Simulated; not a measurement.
LaNiC2:

```
CELL_PARAMETERS angstrom
3.99680 0.00000 0.00000
0.00000 2.26940 3.05973
0.00000 -2.26940 3.05973
ATOMIC_POSITIONS crystal
La 0.00000 0.00054 0.00054
Ni 0.50000 0.61158 0.61158
C 0.50000 0.15180 0.45108
C 0.50000 0.45108 0.15180
```

The cell is a database's computed one.

- Program: an electronic-structure code
- Task: single point
- Functional: PBEsol
- Potentials or basis: all-electron LAPW, scalar-relativistic
- Cutoff: 575 eV (chosen from the basis error)
- Basis error allowed: 0.001 eV/atom
- k mesh: 7 × 7 × 7
- Occupations: fermi-dirac, width 0.05 eV
- Spin: collinear spin, ferromagnetic start
- Starting moments: [0.0, 1.0, 0.0, 0.0] μB

On this cell: pressure -3.7 GPa; largest force 0.243 eV/Å; net moment 0.00 μB per cell; band gap on the k mesh none (metal or under the smearing width).

The same run follows on a disturbed copy (atoms moved at random, drawn with an rms of 0.05 Å):

```
La Ni C
1.0
     3.99680    0.00000    0.00000
     0.00000    2.26940    3.05973
     0.00000   -2.26940    3.05973
La Ni C
1 1 2
Direct
  0.00485 0.01022 0.00301
  0.49652 0.59918 0.61966
  0.49158 0.15460 0.43282
  0.50063 0.45183 0.14727
```

Task: What changes?

Result: The energy (extrapolated to zero smearing) moves by +24.3 meV/atom; pressure -1.4 GPa; largest force 2.371 eV/Å; net moment 0.00 μB per cell; band gap on the k mesh none (metal or under the smearing width).

Forces on the atoms (eV/Å):
```
La  -0.201 -0.032 -0.441
Ni   0.082  1.046  0.116
C    0.110 -2.350  0.297
C    0.010  1.337  0.028
```

Stress tensor (GPa, compression positive):
```
-2.79  0.21  0.43
 0.21  2.91 -0.42
 0.43 -0.42 -4.25
```

Caveats: the starting moments weren't kept.

Of two timed runs behind this (PBEsol single point; inputs of 4 atoms), the shorter needed 2.6 min of wall time and the longer 6.5 min, on 4 threads of Arm Neoverse V1. Launch command: `dft run input.yaml --threads 4 --pin off --max-ram 12288MiB --backend cpu --events-out ev --progress --plain --runs-dir out`. The hosts were shared with other jobs. The program was a development build.
